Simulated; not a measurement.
# Polymorphs of NbSi₂

All numbers below come from DFT PBE, scalar-relativistic, plane waves, PAW. All cells share a 420 eV cutoff and Γ-centred k meshes spaced at most 0.3 Å⁻¹ (0.19 for metals, 2π included).

All energies are static (0 K, no zero-point motion). Larger cells and other orderings weren't all tried, so the list isn't exhaustive. For metals, differences of a few meV/atom aren't resolved. No run is spin-polarised.

| # | started from | space group | atoms | V (Å³/atom) | ΔE (meV/atom) | gap on mesh (eV) | rattle test |
| --- | --- | --- | --- | --- | --- | --- | --- |
| 1 | database cell | P6_422 (No. 181) | 9 | 14.7 | 0 | 0.00 | - |
| 2 | a rattled cell | Cm (No. 8) | 6 | 15.3 | 307 | 0.00 | - |
| 3 | cubic Laves (C15) type | Fd-3m (No. 227) | 6 | 14.0 | 579 | 0.00 | falls lower |

The lowest structure: Space group P6_422 (No. 181), hexagonal, a = 4.813 Å, c = 6.614 Å. Nb is coordinated by 10 Si at 2.62–2.84 Å and 4 Nb at 3.26 Å; Si has 3 Si at 2.57–2.65 Å, 5 Nb at 2.62–2.84 Å, 2 Si at 2.84 Å, 2 Si at 3.19 Å and 2 Si at 3.34 Å. Its energy against the elements is -0.56 eV/atom. The zero of energy is the lowest elemental structures computed at the same level; no fitted shifts are applied.

```cif
data_structure
_symmetry_space_group_name_H-M 'P6_422'
_symmetry_Int_Tables_number 181
_cell_length_a 4.8128
_cell_length_b 4.8128
_cell_length_c 6.6139
_cell_angle_alpha 90.000
_cell_angle_beta 90.000
_cell_angle_gamma 120.000
_cell_volume 132.67
loop_
_atom_site_label
_atom_site_type_symbol
_atom_site_symmetry_multiplicity
_atom_site_Wyckoff_symbol
_atom_site_fract_x
_atom_site_fract_y
_atom_site_fract_z
_atom_site_occupancy
Nb1 Nb 3 c 0.50000 0.00000 0.00000 1
Si1 Si 6 i 0.15923 0.31846 0.00000 1
```

The second: Space group Cm (No. 8), monoclinic, a = 8.900 Å, b = 4.347 Å, c = 4.956 Å, β = 106.6°. Nb on Wyckoff site a (1 atom of the primitive cell) is coordinated by 9 Si at 2.58–2.86 Å (next Nb at 3.12 Å); around Nb on Wyckoff site a (1 atom of the primitive cell) lie 4 Si at 2.57–2.67 Å and 5 Si at 2.83–2.84 Å (next Si at 2.96 Å); around Si on Wyckoff site a (1 atom of the primitive cell) lie 1 Si at 2.43 Å, 2 Nb at 2.58–2.64 Å, 2 Si at 2.65 Å, 3 Nb at 2.83–2.84 Å, 2 Si at 2.88 Å and 2 Si at 3.13 Å; Si on Wyckoff site a (1 atom of the primitive cell) is coordinated by 4 Si at 2.43–2.54 Å, 4 Nb at 2.67–2.68 Å and 4 Si at 3.10–3.13 Å.

Time and hardware: 8 of the runs behind this took 1.4 s to 3.5 min of wall time each (median 13 s), on 1 to 4 threads of various Arm Neoverse processors (where recorded). Launch command of the longest: `dft run input.yaml --threads 1 --pin off --max-ram 2560MiB --backend cpu --events-out ev --progress --plain --runs-dir out`. Some hosts were shared, and the program was a development build.
